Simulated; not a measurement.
## EuMn2Sb2, settings compared

input.yaml:

```yaml
crystal:
  lattice:
    - [4.57900275, 0.0, 0.0]
    - [-2.28950138, 3.96553662, 0.0]
    - [0.0, 0.0, 7.67508995]
  atoms:
    - { symbol: Sb, position: [0.3333, 0.6667, 0.26] }
    - { symbol: Sb, position: [0.6667, 0.3333, 0.74] }
    - { symbol: Mn, position: [0.3333, 0.6667, 0.62], spin: -4.6 }
    - { symbol: Mn, position: [0.6667, 0.3333, 0.38], spin: 4.6 }
    - { symbol: Eu, position: [0.0, 0.0, 0.0], spin: 6.8 }
kpoints:
  mp_grid: { grid: [5, 5, 3], shift: [0, 0, 0] }
magnetization:
  spin_polarized: true
scf:
  occupations: { method: fermi_dirac }
hamiltonian:
  pseudopotentials: { kind: paw }
  xc: pbe
  hubbard:
    projectors: all-electron-ortho-atomic
    sites: [{ species: Mn, l: d, u_eff: 6.64 }]
basis:
  ecutwfc: 420
output:
  forces: true
  stress: true
  eigenvalues: true
```

Launch command:

```bash
dft run input.yaml --threads 1 --pin off --max-ram 2560MiB --backend cpu --events-out ev --progress --plain --runs-dir out
```

Origin of the cell: a database entry, scaled a little.

The smearing width isn't typed, so it takes its default of 0.1 eV.

Output of this run (shortened):

```
SCF iter   1: F=—  HF=-29530.761097 eV  Δρ=3.19e-2  dr2=1.47e0  dr2_m=7.26e-1  M=6.847 μB ∫|m|=16.720 μB
SCF iter   2: F=—  HF=-29531.101958 eV  Δρ=2.17e-2  dr2=9.38e-1  dr2_m=3.37e-1  M=6.863 μB ∫|m|=16.758 μB
SCF iter   3: F=—  HF=-29531.624326 eV  Δρ=1.13e-2  dr2=3.72e-1  dr2_m=4.30e-2  M=6.951 μB ∫|m|=16.936 μB  defer=44
SCF iter   4: F=—  HF=-29531.814189 eV  Δρ=4.07e-3  dr2=1.07e-1  dr2_m=4.70e-3  M=6.978 μB ∫|m|=17.020 μB  defer=206
SCF iter   5: F=—  HF=-29531.856518 eV  Δρ=1.55e-3  dr2=1.87e-2  dr2_m=4.70e-4  M=6.988 μB ∫|m|=17.051 μB  defer=200
[… 6 lines left out …]
SCF iter  12: F=—  HF=-29531.855711 eV  Δρ=1.51e-5  dr2=8.71e-7  dr2_m=6.76e-8  M=6.983 μB ∫|m|=17.029 μB  defer=200
SCF iter  13: F=—  HF=-29531.855711 eV  Δρ=6.11e-6  dr2=1.96e-7  dr2_m=1.29e-8  M=6.983 μB ∫|m|=17.029 μB  defer=200
SCF iter  14: F=—  HF=-29531.855711 eV  Δρ=3.64e-6  dr2=3.85e-8  dr2_m=3.59e-9  M=6.983 μB ∫|m|=17.029 μB  defer=200
SCF iter  15: F=—  HF=-29531.855711 eV  Δρ=1.35e-6  dr2=3.64e-9  dr2_m=6.55e-10  M=6.983 μB ∫|m|=17.029 μB  defer=200
SCF iter  16: F=-29531.855711 eV  HF=-29531.855711 eV  Δρ=5.11e-6  dr2=3.93e-8  dr2_m=8.32e-9  M=6.983 μB ∫|m|=17.029 μB
SCF 1 converged in 16 iterations: F = -29531.855711 eV  dr2 = 3.93e-8
SCF converged after 16 iterations
Magnetization: 6.9833 μB (41.9916 up, 35.0084 down)
Absolute magnetization: 17.0364 μB (∫|ρ↑−ρ↓|, with the PAW one-centre terms)
Spin contamination: 5.0060 ħ² per cell (⟨S²⟩ above its minimum at these occupations)
Per-site moments (μB) at R_I (Å): [(-0.044747, 1.139751), (0.000256, 1.139751), (-4.591088, 1.139751), (4.589308, 1.139751), (6.838042, 1.366229)]
Free energy (F): -29531.855711 eV
Harris-Foulkes:  -29531.855711 eV  (|F-HF|=3.91e-8)
Internal energy: -29531.793420 eV  (E = F + TS)
E sigma→0 (E₀):  -29531.824566 eV
Entropy (-TS):   -0.062292 eV (-12.458 meV/atom)
Fermi energy:    10.564636 eV
--- Per-component energies (eV) ---
  E_band       = -1040.573011
  E_kinetic    = 1359.723900
  E_local      = -10363.543662  (includes V_loc(G=0)·N_el)
  E_nonlocal   = 1703.300885
  E_hartree    = 4399.918316
  E_xc         = -676.268062
  E_vxc        = -679.479997  (∫ρ·V_xc dr)
  E_hubbard    = 1.567577  (on-site DFT+U / exact-exchange correction)
  E_vhub       = -31.356003  (the Hubbard potential's part of the band-sum identity)
  E_paw        = -18152.780644  (= ΣΔE_a)
  E_vpaw       = -1829.063885  (= ΣTr[D̂ρ^β])
  E_aug_tail   = -0.000022  (compensation charges beyond the density's cutoff)
  E_ewald      = -7803.711710
  E_smearing   = -0.062292  (= −TS)
[… 4 lines left out …]
  atom   2  Sb    -0.002478     0.001431     0.883805
  atom   3  Mn     0.002313    -0.001336     0.385378
  atom   4  Mn    -0.002293     0.001324    -0.341316
  atom   5  Eu     0.000030    -0.000017    -0.067270
  max |Σ_I F_I| component: 5.66e-6 eV/Å
--- Stress (GPa, compression-positive) ---
        3.597540       0.005211      -0.002416
        0.005211       3.603557       0.001395
       -0.002416       0.001395       3.739539
  P = ⅓ Tr σ = 3.6469 GPa (36.469 kbar)
Occupation matrices written to <dir>
```

The same input was run again with these changes:

1. `hamiltonian.dispersion` default → d4
2. `scf.n_extra_bands` default → 1; `scf.eigensolver.kind` default → davidson
3. `kpoints.mp_grid.grid` [5, 5, 3] → [3, 3, 2]; `scf.convergence.dr2_threshold` default → 1.0e-05
4. `kpoints.mp_grid.grid` [5, 5, 3] → [1, 1, 1]; `scf.max_iter` default → 75

```json
{"run": "base", "end": "converged", "SCF iterations": "16", "P (GPa)": "3.65", "max force component (eV/Å)": "0.884", "moment (μB)": "6.98", "ΔE(σ→0) (meV/atom)": "0"}
{"run": "1", "end": "converged", "SCF iterations": "16", "P (GPa)": "1.44", "max force component (eV/Å)": "0.866", "moment (μB)": "6.98", "ΔE(σ→0) (meV/atom)": "–"}
{"run": "2", "end": "input refused", "SCF iterations": "0", "P (GPa)": "–", "max force component (eV/Å)": "–", "moment (μB)": "–", "ΔE(σ→0) (meV/atom)": "–"}
{"run": "3", "end": "converged", "SCF iterations": "13", "P (GPa)": "3.72", "max force component (eV/Å)": "0.904", "moment (μB)": "6.99", "ΔE(σ→0) (meV/atom)": "47.93"}
{"run": "4", "end": "converged", "SCF iterations": "21", "P (GPa)": "8.86", "max force component (eV/Å)": "1.006", "moment (μB)": "7.00", "ΔE(σ→0) (meV/atom)": "2124.21"}
```

Energies are compared only where functional, datasets, charge and starting cell are the same.

Not properties of the system: run 3 (too coarse or loose: `kpoints.mp_grid.grid` = [3, 3, 2], `scf.convergence.dr2_threshold` = 1.0e-05), run 4 (one k-point for a small cell).

Caveats of the base run: no spin-orbit coupling, though heavy elements are present; one start, so the magnetic state may not be the lowest; the k mesh is coarse if the cell is a metal.

Run 3: the SCF threshold is loose for forces.

Time of the base run: 38 s on 1 thread of Intel(R) Xeon(R) 6975P-C (Granite Rapids) (shared host), peak memory 0.72 GiB, from the program's own first density.
